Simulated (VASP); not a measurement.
# Bi₂Te₃: convergence, charged layer

Bi₂Te₃, sheet, 5 atoms in the cell. PBE; PAW potentials Te, Bi_d (PBE set). VASP 6.6.1.

Wanted: energies over the neutral cell within 0.003 eV.

In-plane mesh in multiples of three: yes; Starting cell: layer relaxed first with the same functional; Charge step (e per cell): 0.1.

POSCAR of the starting run:
```
Bi2Te3
1.0
    4.4268853436      0.0000000000      0.0000000000
    2.2134426718      3.8337951672      0.0000000000
    0.0000000000      0.0000000000     21.5726973276
Te Bi
3 2
Direct
    0.0000000000      0.0000000000      0.5000000000
    0.3333333333      0.3333333333      0.6755157738
    0.6666666667      0.6666666667      0.3244842262
    0.3333333333      0.3333333333      0.4043522989
    0.6666666667      0.6666666667      0.5956477011
```

The series start from vacuum (Å): 14; truncation: LCOARSEN F, default padding; k spacing (1/Å): 0.2; Cutoff ENCUT (eV): 320; PREC: Accurate; ALGO: Normal. Each series keeps the choices made before it, and each single choice may use up half of a tolerance. Times cover all steps of a run.

## Vacuum (Å)

| Vacuum (Å) | Energies over the neutral cell, largest deviation (eV) | Time (s) |
|---|---|---|
| 8 | 0.0001 | 67 |
| 11 | 0.0000 | 95 |
| 14 | 0.0000 | 114 |
| 18 (reference) | 0.0000 | 144 |

Chosen: 8, the loosest value from which every tighter one stays within half of the tolerance.

## Truncation

| Truncation | Energies over the neutral cell, largest deviation (eV) | Time (s) |
|---|---|---|
| LCOARSEN F, default padding | 0.0000 | 67 |
| LCOARSEN T | 0.0000 | 70 |
| IPAD 1, FACTOR 0.5 | 0.7682 | 152 |

Chosen: LCOARSEN F, default padding; no other choice that stays within half of the tolerance saves 30 % of the time.

## k spacing (1/Å)

| k spacing (1/Å) | Energies over the neutral cell, largest deviation (eV) | Time (s) |
|---|---|---|
| 0.5 | 0.0003 | 51 |
| 0.3 | 0.0003 | 50 |
| 0.2 | 0.0007 | 67 |
| 0.1 (reference) | 0.0000 | 124 |

Chosen: 0.5.

## Cutoff ENCUT (eV)

| Cutoff ENCUT (eV) | Energies over the neutral cell, largest deviation (eV) | Time (s) |
|---|---|---|
| 240 | 0.0000 | 37 |
| 280 | 0.0001 | 41 |
| 320 | 0.0000 | 51 |
| 440 (reference) | 0.0000 | 84 |

Chosen: 240.

## PREC

| PREC | Energies over the neutral cell, largest deviation (eV) | Time (s) |
|---|---|---|
| Accurate | 0.0000 | 37 |
| Normal | 0.0001 | 24 |

Chosen: Normal, the fastest of those that stay within half of the tolerance.

## ALGO

| ALGO | Energies over the neutral cell, largest deviation (eV) | Time (s) |
|---|---|---|
| Normal | 0.0000 | 24 |
| Fast | 0.0000 | 25 |

Chosen: Normal.

Also changed on the way: k-point spacing in the plane (1/Å): from 0.2 to 0.5.

## All choices together

| Input | Energies over the neutral cell, largest deviation (eV) |
|---|---|
| uniform background, no truncation (naive) | 0.3606 |
| chosen settings | 0.0004 |
| reference settings throughout | 0.0000 |

The tolerance is met.

The naive input against the chosen one: 9 × 9 × 1 k points instead of 6 × 6 × 1; PREC Accurate instead of Normal; ENCUT 320 instead of 240; KERNEL_TRUNCATION/LTRUNCATE left to the program instead of yes; KERNEL_TRUNCATION/IDIMENSIONALITY left to the program instead of 2; KERNEL_TRUNCATION/ISURFACE left to the program instead of 3; KERNEL_TRUNCATION/LCOARSEN left to the program instead of no.

Values of the reference run: Energies over the neutral cell: 0.4109, 0.2386, 0 eV over the neutral cell.

## The input

INCAR.step1:
```
PREC = Normal
ENCUT = 240
EDIFF = 1E-6
ISMEAR = 0
SIGMA = 0.05
LREAL = F
LASPH = T
ALGO = Normal
NELM = 150
LWAVE = F
LCHARG = F
GGA = PE
KPAR = 4
KERNEL_TRUNCATION/LTRUNCATE = T
KERNEL_TRUNCATION/IDIMENSIONALITY = 2
KERNEL_TRUNCATION/ISURFACE = 3
KERNEL_TRUNCATION/LCOARSEN = F
```

INCAR.step2, as INCAR.step1 but for:
```
+ NELECT = 47.9
```

INCAR.step3 changes the same tag again: NELECT = 47.95.

KPOINTS:
```
Automatic mesh
0
Gamma
  6 6 1
  0 0 0
```

POSCAR:
```
Bi2Te3
1.0
    4.4268853436      0.0000000000      0.0000000000
    2.2134426718      3.8337951672      0.0000000000
    0.0000000000      0.0000000000     15.5726973276
Te Bi
3 2
Direct
    0.0000000000      0.0000000000      0.5000000000
    0.3333333333      0.3333333333      0.7431401949
    0.6666666667      0.6666666667      0.2568598051
    0.3333333333      0.3333333333      0.3675002241
    0.6666666667      0.6666666667      0.6324997759
```

Commands (each step's output is kept before the next begins):
```
cat potpaw_PBE.64/Te/POTCAR potpaw_PBE.64/Bi_d/POTCAR > POTCAR
cp INCAR.step1 INCAR
mpirun -np 4 vasp_std > vasp.out
rm WAVECAR CHG
cp INCAR.step2 INCAR
mpirun -np 4 vasp_std > vasp.out
rm WAVECAR CHG
cp INCAR.step3 INCAR
mpirun -np 4 vasp_std > vasp.out
```

Limits: An infinite charged layer has no vacuum level far away: the truncated interaction sets the zero in the layer itself, so the energy per hole falls with the charge and equals the ionisation potential only at small charge; spin-orbit coupling, left out here, moves the band edges of Bi compounds by some tenths of an eV.

The chosen input took VASP 6.6.1 24 s on 4 cores (Intel Xeon Platinum 8559C (Emerald Rapids)), a shared host.

## An input that fails: LDIPOL on a charged cell that isn't cubic

VASP's message: LDIPOL = .TRUE. must be selected only for cubic supercells, since the quadrupole corrections are currently only implemented for this specific geometry. Please change your box, or set ….

Changes against the starting input:
```
(all steps)
- KERNEL_TRUNCATION/LTRUNCATE = True
- KERNEL_TRUNCATION/IDIMENSIONALITY = 2
- KERNEL_TRUNCATION/ISURFACE = 3
- KERNEL_TRUNCATION/LCOARSEN = False
+ LDIPOL = True
+ IDIPOL = 3
+ DIPOL = 0.5 0.5 0.5
+ AMIN = 0.01
```
